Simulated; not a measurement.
Defects and dopants in MgO

Calculated with a plane-wave PAW code (scalar-relativistic, PAW set soft_2), not measured. The host crystal, relaxed (Kohn–Sham gap 4.46 eV):

```cif
data_structure
_symmetry_space_group_name_H-M 'Fm-3m'
_symmetry_Int_Tables_number 225
_cell_length_a 4.2536
_cell_length_b 4.2536
_cell_length_c 4.2536
_cell_angle_alpha 90.000
_cell_angle_beta 90.000
_cell_angle_gamma 90.000
_cell_volume 76.96
loop_
_atom_site_label
_atom_site_type_symbol
_atom_site_symmetry_multiplicity
_atom_site_Wyckoff_symbol
_atom_site_fract_x
_atom_site_fract_y
_atom_site_fract_z
_atom_site_occupancy
Mg1 Mg 4 a 0.00000 0.00000 0.00000 1
O1 O 4 b 0.50000 0.00000 0.00000 1
```

Atoms are relaxed in small periodic supercells at the host's cell. Formation energies are those of the neutral defect, with atoms from and to the elements' standard states and no corrections; they are left out where an element with a U changes, an open 4f shell is known to end too high at times, atoms moved far or the cell holds a carrier in a band. Levels (charge-transition levels between lowest states, in eV over the host's valence band top) are given only between neighbouring charges that were both run, relaxed alike and hold no carrier in the host's bands; gaps are mostly too small at this level of theory, and levels shift with them. Distances are those to the atoms of the nearest element, out to 1.25 times the shortest (mean and range); atoms of other elements can lie among them. They are left out where the atom moved off its site or the cell is too small to hold the shell. Moments under 0.05 μB aren't shown.

| defect | method | host atoms | formation energy (eV) | moment on the added atom (μB) | nearest element, host → defect (Å) | levels (eV) | notes |
| --- | --- | --- | --- | --- | --- | --- | --- |
| Zn on a Mg site | PBE | 32 | ? | – | ? | – | – |
| Ga on a Mg site | PBE | 32 | 4.58 | 0.22 | 6 O: 2.13 → 2.20 | (+1/0) 4.31 | a |
| Se on an O site | PBE | 32 | 7.29 | – | 6 Mg: 2.13 → 2.32 | – | – |
| Sr on a Mg site | PBE | 54 | 2.58 | – | 6 O: 2.13 → 2.30 | – | – |
| Y on a Mg site | PBE | 32 | – | – | 6 O: 2.13 → 2.20 | – | d |
| Cd on a Mg site | PBE | 32 | 4.24 | – | 6 O: 2.13 → 2.24 | – | – |
| In on a Mg site | PBE | 32 | – | 0.06 | 6 O: 2.13 → 2.25 | – | d |
| Te on an O site | PBE | 32 | 12.18 | – | 6 Mg: 2.13 → 2.39 | – | – |
| Gd on a Mg site | PBE | 32 | – | 6.41 | 6 O: 2.13 → 2.25 | – | b c d |

Notes: a, moments loosely converged; b, open f or d shells may hold a state above the lowest; c, part of an electron has entered Gd's empty 4f levels, which lie too low without a U; d, the neutral cell holds a carrier in a band of the host.

Task: Fill in the withheld row.

Result: formation energy (eV): 2.79; nearest element, host → defect (Å): 6 O: 2.13 → 2.15.

Among the PBE rows of 32 host atoms the formation energy rises in the order Zn on a Mg site (2.79), Cd on a Mg site (4.24), Ga on a Mg site (4.58), Se on an O site (7.29), Te on an O site (12.18).

Caveats: atoms kept the symmetry of the start, so a distorted state could lie lower; small cells.

Run times: 30 of the runs behind this took 0.51 to 91 s of wall time each (median 3.5 s), on 8 threads of Arm Neoverse V1 or Arm Neoverse V2. Among them: PBE cell relaxation (5 runs, 2 atoms), 1.4 to 1.8 s each; PBE single point (5 runs, 32 to 54 atoms), 1.6 to 3.3 s each; PBE phonon run (2 runs), 3.7 to 4.7 s each; PBE relaxation (13 runs, 32 to 54 atoms), 3.7 to 91 s each. Launch command: `dft run input.yaml --threads 8 --pin off --max-ram 16384MiB --backend cpu --events-out ev --progress --plain --runs-dir out`. Each time covers all that its run computed. The machines were shared, so the times are rough. The program was a development build.
